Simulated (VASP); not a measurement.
Cu3SbS4:

```
Sb Cu S
1.0
    -2.69555    2.69555    5.38165
     2.69555   -2.69555    5.38165
     2.69555    2.69555   -5.38165
Sb Cu S
1 3 4
Direct
  0.00000 0.00000 0.00000
  0.50000 0.50000 0.00000
  0.75000 0.25000 0.50000
  0.25000 0.75000 0.50000
  0.87469 0.38315 0.00000
  0.12531 0.12531 0.50846
  0.38315 0.87469 0.00000
  0.61685 0.61685 0.49154
```

- Program: VASP 6.6.1
- Task: relaxation of cell and atoms
- Functional: RPBE
- Potentials or basis: VASP PAW PBE potentials, release 64 (Sb, Cu, S)
- Cutoff: 600 eV
- k mesh: 5 × 5 × 5
- Occupations: fermi-dirac, width 0.05 eV
- Spin: no spin polarisation

At the start: pressure 4.9 GPa; volume 19.55 Å³/atom.

Q: Where does the relaxation end?

A: Over 21 steps the energy falls by 28.3 meV/atom and the volume is 20.79 Å³/atom (+6.3 %); space group I-42m (No. 121, to 0.05 Å).

Step by step:
| step | energy change (eV) | largest force (eV/Å) | pressure (GPa) | volume (Å³) |
| --- | --- | --- | --- | --- |
| 1 | 0.0000 | 0.7148 | 4.95 | 156.41 |
| 2 | -0.1948 | 0.1922 | -1.52 | 170.49 |
| 3 | -0.2018 | 0.2581 | -0.30 | 167.70 |
| 4 | -0.2019 | 0.2511 | -0.39 | 167.93 |
| 5 | -0.2140 | 0.1803 | -0.11 | 167.18 |
| 6 | -0.2247 | 0.0386 | 0.41 | 165.31 |
| 7 | -0.2249 | 0.0473 | 0.41 | 165.55 |
| 8 | -0.2259 | 0.0305 | -0.21 | 166.93 |
| 9 | -0.2263 | 0.0273 | -0.14 | 166.38 |
| 10 | -0.2262 | 0.0284 | 0.04 | 166.25 |
| 11 | -0.2262 | 0.0277 | 0.04 | 166.31 |
| 12 | -0.2263 | 0.0274 | 0.00 | 166.35 |
| 13 | -0.2263 | 0.0267 | 0.06 | 166.36 |
| 14 | -0.2264 | 0.0164 | 0.02 | 166.45 |
| 15 | -0.2264 | 0.0126 | -0.04 | 166.51 |
| 16 | -0.2264 | 0.0114 | -0.01 | 166.35 |
| 17 | -0.2264 | 0.0116 | -0.01 | 166.32 |
| 18 | -0.2264 | 0.0073 | 0.09 | 166.26 |
| 19 | -0.2264 | 0.0071 | 0.06 | 166.27 |
| 20 | -0.2264 | 0.0058 | 0.07 | 166.28 |
| 21 | -0.2264 | 0.0026 | 0.03 | 166.31 |

Final structure:
```yaml
crystal:
  lattice:
    - [-2.75094, 2.75094, 5.49403]
    - [2.75094, -2.75094, 5.49403]
    - [2.75094, 2.75094, -5.49403]
  atoms:
    - { symbol: Sb, position: [0.00000, 0.00000, 0.00000] }
    - { symbol: Cu, position: [0.50000, 0.50000, 0.00000] }
    - { symbol: Cu, position: [0.75000, 0.25000, 0.50000] }
    - { symbol: Cu, position: [0.25000, 0.75000, 0.50000] }
    - { symbol: S, position: [0.86900, 0.39475, 0.00000] }
    - { symbol: S, position: [0.13100, 0.13100, 0.52575] }
    - { symbol: S, position: [0.39475, 0.86900, 0.00000] }
    - { symbol: S, position: [0.60525, 0.60525, 0.47425] }
```

Caveat: the PAW data sets were made with another functional, which shifts forces and pressure a little; the run has no spin polarisation.

Time and hardware: the RPBE cell relaxation behind this (8 atoms in its input) needed 32 min (wall time) on one MPI rank of AMD EPYC 9R45 (Zen 5). The command was `mpirun -np 1 vasp_std > vasp.out`. The host was shared with other jobs.
